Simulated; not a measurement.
Crystal: NbB2.

```
Nb B
1.0
     3.08600    0.00000    0.00000
    -1.54300    2.67255    0.00000
     0.00000    0.00000    3.30600
Nb B
1 2
Cartesian
  0.0000 0.0000 0.0000
  1.5430 0.8909 1.6530
  0.0000 1.7817 1.6530
```

Below is the output of the program for this cell. Logs are shortened: lines on timing, memory, paths and dates and some standing lists are left out, and cuts for length are marked.

```text
Warning: RAYON_NUM_THREADS=2 ignored (pool sized by the plan → 2); use --threads N
Engine: dft, aarch64-unknown-linux-gnu
Pseudopotentials: kind: paw
Pseudopotential: Nb, paw, valence charge 13, recommended cutoff 500 eV (meta_gga), Nb.paw
Pseudopotential: B, paw, valence charge 3, recommended cutoff 500 eV (meta_gga), B.paw
Functional definition: r2SCAN
  parameter k0 = 0.174
  parameter k1 = 0.065
  parameter a1 = 4.9479
  exchange = r2scan_x(k0 = k0, k1 = k1, a1 = a1)
  correlation = r2scan_c
Crystal: 3 atoms, lattice volume = 27.266 Å³
Basis set: ecut = 500 eV, 721 PW (Γ), exchange–correlation on 96×96×100 points (64 copies of the dense FFT grid, shifted against one another)
Bands: 14, of which v1, the nominal top of the filled ones, is band 10 counted from 1 (9 counted from 0)
Symmetry: 24 space group operations
Space group: P6/mmm (ITA 191), of the structure as read, at distance tolerance 3.0e-5 Å
k-points: 70 of 800
Non-local potential: Nb, projectors of the file, l = 0: 3, l = 1: 2, l = 2: 2, l = 3: 1
Non-local potential: B, projectors of the file, l = 0: 2, l = 1: 2, l = 2: 1
PAW form: soft (Blöchl's): semilocal exchange-correlation on the pseudo side does not see the compensation charge
PAW frozen core: Nb, regenerated for the run's functional (the file was generated under x = pbe(κ = 0.804, μ = 0.2195149727645171), c = pbe(β = 0.06672455060314922))
PAW frozen core: B, regenerated for the run's functional (the file was generated under x = pbe(κ = 0.804, μ = 0.2195149727645171), c = pbe(β = 0.06672455060314922))
PAW one-centre angular grid: Nb, 590 points (default); XC on 160 Gauss nodes
PAW one-centre angular grid: B, 302 points (default); XC on 160 Gauss nodes
Initial density: superposition of atomic densities (neutral atoms: chi_scale 0, normalization atom), corrected by the library's trained network
Initial wavefunctions: pseudopotential atomic-orbital guess
Functional: x = r2scan, c = r2scan; τ floored in thin density (d = 2e-4 eV/Å³)
SCF iter   1: F=—  HF=-4878.958434 eV  |F-HF|=—  |Δ(HF+E_count)|=         —  Δρ=7.47e-3  dr2=8.29e-3  dr2_τ=2.82e-1  ethr=1.77e-3  ⟨swp⟩=5.9  Hψ=5606  notcnv=0
preconditioner: auto → none  [metal: Δε(μ)=0.119 eV  Ē_g=10.032 eV  σ=0.050 eV  W_gap=0.42  n_scr=8 (ndim 8)  ℏωp=23.6 eV  f_vac=0.000  D(μ)=1.18/eV (n_scr^D=8)  sad-step TF]
SCF iter   2: F=—  HF=-4878.998459 eV  |F-HF|=—  |Δ(HF+E_count)|=   4.00e-2  Δρ=4.93e-3  dr2=3.11e-3  dr2_τ=1.88e-4  ethr=4.36e-5  ⟨swp⟩=2.0  Hψ=2280  notcnv=0  defer=12
[... 64 lines left out ...]
Free energy (F): -4878.908859 eV
Harris-Foulkes:  -4878.908859 eV  (|F-HF|=0.00e0)
Internal energy: -4878.899946 eV  (E = F + TS)
E sigma→0 (E₀):  -4878.904402 eV
Entropy (-TS):   -0.008913 eV (-2.971 meV/atom)
Fermi energy:    19.760725 eV
--- Per-component energies (eV) ---
  E_band       = -11.926634
  E_kinetic    = 502.578624
  E_local      = -668.312405  (includes V_loc(G=0)·N_el)
  E_nonlocal   = 140.085424
  E_hartree    = 217.216458
  E_xc         = -237.141120
  E_vxc        = -325.955568  (∫ρ·V_xc dr)
  E_paw        = -3250.389109  (= ΣΔE_a)
  E_vpaw       = -113.694569  (= ΣTr[D̂ρ^β])
  E_aug_tail   = 0.000002  (compensation charges beyond the density's cutoff)
  E_vtau       = 18.938947  (kinetic-family band-sum trace: ∫τ·v_τ [+ j·A + Jᵃ·Aᵃ] dr)
  E_ewald      = -1582.708505
  E_core_change = -0.229315  (= ΣΔE_core)
  E_smearing   = -0.008913  (= −TS)
  E_closure    = 0.000000  (closes the sum)
  Σ components = -4878.908859   (vs F -4878.908859, Δ=0.00e0)
--- Forces (eV/Å), atoms counted from 1 ---
  atom   1  Nb     0.00000000     0.00000000     0.00000000
  atom   2  B      0.00000000     0.00000000    -0.00000000
  atom   3  B      0.00000000    -0.00000000     0.00000000
  max |Σ_I F_I| component: 3.70e-17 eV/Å
--- Stress (GPa, compression-positive) ---
       19.987763      -0.000000      -0.000000
       -0.000000      19.987763      -0.000000
       -0.000000      -0.000000      19.977324
  P = ⅓ Tr σ = 19.9843 GPa (199.843 kbar)
--- Band table (eV; the first three rows and the last of 70) ---
  k-point 0: bands = ["-37.8364", "-13.3304", "-12.7918", "-12.7918", "4.1336", "14.9513", "14.9513", "15.0415", "16.3327", "21.2352", "21.2352", "23.3839", "23.3839", "24.3471"]
  k-point 1: bands = ["-37.8315", "-13.4053", "-12.7859", "-12.7859", "4.4199", "14.0803", "15.1461", "15.1461", "17.1929", "20.2528", "20.2528", "22.7582", "22.7582", "24.3803"]
  k-point 2: bands = ["-37.8196", "-13.5815", "-12.7715", "-12.7715", "5.1951", "12.5609", "15.7232", "15.7232", "18.5554", "18.9339", "18.9339", "21.3058", "21.3058", "24.3349"]
  k-point 69: bands = ["-37.6685", "-13.5491", "-13.4617", "-13.2870", "8.0431", "9.0841", "13.0696", "14.8557", "15.0278", "22.3451", "24.6066", "24.7001", "25.3695", "26.2582"]
--- Relaxed structure (5 steps of the walk, 5 accepted, 1 SCFs on fresh bases) ---
  F+E_penalty+E_count = -4878.90885914 eV   max|allowed force component| = 4.348e-16 eV/Å   (the final SCF, on the basis selected at the relaxed cell)
  cell:  # Å, volume = 26.0809 Å³
    - [3.0460253452802286, -7.372103104282169e-33, 6.582234914537654e-35]
    - [-1.5230126726401143, 2.6379353295839443, -1.5406966921687365e-18]
    - [3.525740218304453e-34, -1.9058707548714307e-18, 3.245825089833899]
  atoms:
    - { symbol: Nb, position: [1.8268596934824967e-34, -1.6014058786316948e-35, 2.3182538441796384e-69] }
    - { symbol: B, position: [0.6666666666666665, 0.33333333333333326, 0.5] }
    - { symbol: B, position: [0.33333333333333326, 0.6666666666666665, 0.5] }
```

Task: Write the input and the command behind it.

Result: Relaxation of cell and atoms with r2SCAN, no spin polarisation. The files as run (others can give the same):

input.yaml
```yaml
crystal:
  lattice:
    - [3.086, 0.0, 0.0]
    - [-1.543, 2.6725543961, 0.0]
    - [0.0, 0.0, 3.306]
  atoms:
    - { symbol: Nb, position: [0.0, 0.0, 0.0] }
    - { symbol: B, position: [0.6666666667, 0.3333333333, 0.5] }
    - { symbol: B, position: [0.3333333333, 0.6666666667, 0.5] }
hamiltonian:
  xc: r2scan
  pseudopotentials: { kind: paw }
kpoints:
  mp_grid: { grid: [10, 10, 8] }
scf:
  occupations: { method: fermi_dirac, width: 0.05 }
output:
  forces: true
  stress: true
  eigenvalues: true
  write_density: true
  write_potential: true
  elf: true
  volumetric_format: npy
relax:
  f_tol: 0.01
  max_steps: 40
  cell: { stress_tol: 0.05, p_target: 20.0 }
```

Potentials or basis: built-in PAW.
The run is started by
```console
$ dft run input.yaml --threads 2 --pin off --max-ram 5632MiB --backend cpu --events-out ev --progress --plain --runs-dir out
```

Caveat: the plane-wave basis is chosen anew once the cell has moved, so the energies of steps on either side of that aren't comparable; the PAW data sets come from PBE, with cores solved anew for the run's functional, which leaves a small shift of forces and pressure.

The r2SCAN cell relaxation behind this (3 atoms in its input) took 13 s (wall time) on 2 threads of Arm Neoverse V1, with a peak memory of 0.4 GiB. The host was shared with other jobs. The program was a development build.
